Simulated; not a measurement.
## A film clamped to a substrate in TaRu

Method: DFT PBEsol, scalar-relativistic, plane waves, PAW. Settings: plane waves to 420 eV, k-mesh 20×20×18 (Γ-centred), Gaussian smearing 0.15 eV. Spin–orbit coupling is left out, which can shift energies with elements as heavy as these. No spin polarisation. Energies are free energies at this smearing, counted from the undisturbed cell; pressure is positive in compression.

Reference structure (relaxed at this level; with this scan's settings it stands at 0.1 GPa; it needn't be the usual structure):

```yaml
crystal:
  lattice:
    - [3.02346, 0.00000, 0.00000]
    - [0.00000, 3.02346, 0.00000]
    - [0.00000, 0.00000, 3.38723]
  atoms:
    - { symbol: Ta, position: [0.50000, 0.50000, 0.50000] }
    - { symbol: Ru, position: [0.00000, 0.00000, 0.00000] }
```

The cell (2 atoms, V0 = 30.96 Å³) is strained by p along both x and y and by q along z, fractional coordinates fixed. τp = (1/V0) ∂E/∂p = (σxx + σyy)(1 + p)(1 + q) and τq = (1/V0) ∂E/∂q = σzz(1 + p)², with tension positive.

| p | q | ΔE (meV/atom) | τp (GPa) | τq (GPa) |
| --- | --- | --- | --- | --- |
| 0.000 | 0.000 | 0.00 | -0.48 | 0.08 |
| -0.040 | 0.000 | 105.69 | -56.74 | -19.73 |
| 0.040 | 0.000 | 84.00 | 41.38 | 15.78 |
| 0.000 | -0.040 | 30.28 | -19.66 | -15.86 |
| 0.000 | 0.040 | 27.76 | 15.64 | 13.71 |

Task: Get the second derivatives of the energy density.

Result: Central differences give A = ∂τp/∂p = 1226 GPa (C11 + C22 + 2 C12), C = ∂τq/∂q = 370 GPa (C33) and the cross term B = ∂τq/∂p = 444 GPa (C13 + C23); ∂τp/∂q = 441 GPa must equal B, and any difference shows higher-order terms. Steps this large leave an error of some per cent of A or C in all of these, which can swamp a small B. The ions are clamped.

Task: A film of this crystal grows with z along the normal on a substrate that imposes p. How does its thickness respond, and what does the misfit cost?

Result: Count p and q from the stress-free cell. A free surface needs τq = 0, so q = −(B/C) p = -1.20 p. The energy density left is (A − B²/C) p²/2 = M p², with the biaxial modulus M = 347 GPa; a misfit of 1 % costs 3.35 meV/atom, against 5.93 meV/atom if the thickness were held.

In a metal these slopes depend on the k mesh and the smearing.

Cost: 25 runs of about 4.1 core-minutes in all, on Intel Xeon 6975P-C (Granite Rapids) (shared hosts).

Letting the film change thickness removes well over a third of the misfit energy, 3.35 against 5.93 meV/atom at 1 % misfit. The thickness change of -1.20 p offsets only part of the area change, so the film still changes volume, but it escapes much of the cost by changing shape. This fits a transition-metal alloy whose d band is filled to around the middle: strong d bonding resists a change of volume, while a tetragonal change of shape lengthens some bonds as it shortens others.

Compression costs more than equal extension along both strain directions, as expected from steepening short-range repulsion, so the harmonic misfit energy probably errs in opposite directions for large misfits of opposite sign. Clamping the ions costs nothing here, since both atoms sit on inversion centres that these strains preserve, and no internal force can arise. The strains keep the cell tetragonal, so they don't test whether the film resists in-plane shear or the monoclinic distortion known in TaRu at lower temperature.
